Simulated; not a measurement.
# TiHgO$_{3}$: single run

Run with:

```bash
dft run input.yaml --threads 1 --pin off --max-ram 2560MiB --backend cpu --events-out ev --progress --plain --runs-dir out
```

Input:

```yaml
crystal:
  lattice:
    - [2.722124, 4.714857, 0.0]
    - [-2.722124, 4.714857, 0.0]
    - [-2.722124, 1.571615, 4.590445]
  atoms:
    - { symbol: O, position: [0.665, 0.085, 0.75] }
    - { symbol: O, position: [0.25, 0.915, 0.75] }
    - { symbol: O, position: [0.835, 0.5, 0.75] }
    - { symbol: O, position: [0.75, 0.085, 0.25] }
    - { symbol: O, position: [0.335, 0.915, 0.25] }
    - { symbol: O, position: [0.165, 0.5, 0.25] }
    - { symbol: Ti, position: [0.0, 0.0, 0.0] }
    - { symbol: Ti, position: [0.5, 0.0, 0.5] }
    - { symbol: Hg, position: [0.25, 0.5, 0.75] }
    - { symbol: Hg, position: [0.75, 0.5, 0.25] }
  symmetry: { tolerance: 0.0003 }
kpoints:
  mp_grid: { grid: [5, 5, 5], shift: [0, 0, 0] }
magnetization:
  spin_polarized: false
scf:
  occupations: { method: fermi_dirac }
  lower_state_search: light
hamiltonian:
  pseudopotentials: { kind: paw }
  xc: pbe
  dispersion: d3bjatm
basis:
  ecutwfc: 420
output:
  forces: true
  stress: true
  eigenvalues: true
```

Origin of the cell: a database entry, scaled a little.

The smearing width isn't typed, so it takes its default of 0.1 eV.

Output (shortened):

```
Warning: crystal.lattice misses the space group found at crystal.symmetry.tolerance 3.0e-4 in a digit that the deck types, which is why this is a warning: making the lattice exact moves one o […]
Pseudopotentials: kind: paw
Pseudopotential: O, paw, valence charge 6, recommended cutoff 420 eV (normal), O.paw
Pseudopotential: Ti, paw, valence charge 12, recommended cutoff 420 eV (normal), Ti.paw
Pseudopotential: Hg, paw, valence charge 20, recommended cutoff 420 eV (normal), Hg.paw
Functional definition: PBE
  exchange = pbe_x(kappa = kappa, mu = beta*pi^2/3)
  correlation = pbe_c(beta = beta)
Crystal: 10 atoms, lattice volume = 117.831 Å³
Basis set: ecut = 420 eV, 2295 PW (Γ), exchange–correlation on 80×80×80 points (8 copies of the dense FFT grid, shifted against one another)
Bands: 60, of which v1, the nominal top of the filled ones, is band 50 counted from 1 (49 counted from 0)
Symmetry: 12 space group operations
[… 8 lines left out …]
Initial density: superposition of atomic densities (neutral atoms: chi_scale 0, normalization atom), corrected by the library's trained network
Functional: x = pbe(κ = 0.804, μ = 0.219515), c = pbe(β = 0.066725)
SCF iter   1: F=—  HF=-36036.868534 eV  Δρ=1.33e-3  dr2=8.80e-4
SCF iter   2: F=—  HF=-36036.870883 eV  Δρ=7.45e-4  dr2=2.63e-4
SCF iter   3: F=—  HF=-36036.871410 eV  Δρ=1.19e-4  dr2=1.09e-5
SCF iter   4: F=—  HF=-36036.871408 eV  Δρ=3.98e-5  dr2=1.63e-6
SCF iter   5: F=—  HF=-36036.871408 eV  Δρ=1.09e-5  dr2=1.30e-7
SCF iter   6: F=-36036.871408 eV  HF=-36036.871408 eV  Δρ=2.16e-6  dr2=4.50e-9
SCF 1 converged in 6 iterations: F = -36036.871408 eV  dr2 = 4.50e-9
SCF converged after 6 iterations
Free energy (F): -36036.871408 eV
Harris-Foulkes:  -36036.871408 eV  (|F-HF|=1.80e-9)
Internal energy: -36036.871270 eV  (E = F + TS)
E sigma→0 (E₀):  -36036.871339 eV
Entropy (-TS):   -0.000139 eV (-0.014 meV/atom)
Fermi energy:    11.945049 eV
--- Per-component energies (eV) ---
  E_band       = -1086.537097
  E_kinetic    = 2791.902901
  E_local      = -8157.280133  (includes V_loc(G=0)·N_el)
  E_nonlocal   = 444.347544
  E_hartree    = 3294.983826
  E_xc         = -1076.223926
  E_vxc        = -1330.581932  (∫ρ·V_xc dr)
  E_paw        = -22925.275845  (= ΣΔE_a)
  E_vpaw       = -1424.911130  (= ΣTr[D̂ρ^β])
  E_aug_tail   = 0.016668  (compensation charges beyond the density's cutoff)
  E_ewald      = -10406.877445
  E_disp       = -2.464860  (pairwise vdW)
  E_smearing   = -0.000139  (= −TS)
  Σ components = -36036.871408   (vs F -36036.871408, Δ=0.00e0)
--- Forces (eV/Å), atoms counted from 1 ---
  atom   1  O      0.063923    -0.000000     0.000000
  atom   2  O     -0.031962     0.055359     0.000000
  atom   3  O     -0.031962    -0.055359    -0.000000
  atom   4  O      0.031962    -0.055359    -0.000000
  atom   5  O     -0.063923     0.000000    -0.000000
  atom   6  O      0.031962     0.055359     0.000000
  atom   7  Ti    -0.000000     0.000000     0.000000
  atom   8  Ti     0.000000     0.000000    -0.000000
  atom   9  Hg    -0.000000     0.000000    -0.000000
  atom  10  Hg     0.000000    -0.000000     0.000000
  max |Σ_I F_I| component: 6.94e-18 eV/Å
--- Stress (GPa, compression-positive) ---
       -3.971115      -0.000000      -0.000000
       -0.000000      -3.971115      -0.000000
       -0.000000      -0.000000      -3.044412
  P = ⅓ Tr σ = -3.6622 GPa (-36.622 kbar)
```

Caveats: no spin-orbit coupling, though heavy elements are present.

Time: 7.1 s of wall time on 1 CPU thread(s) of a shared host, from the program's own first density.
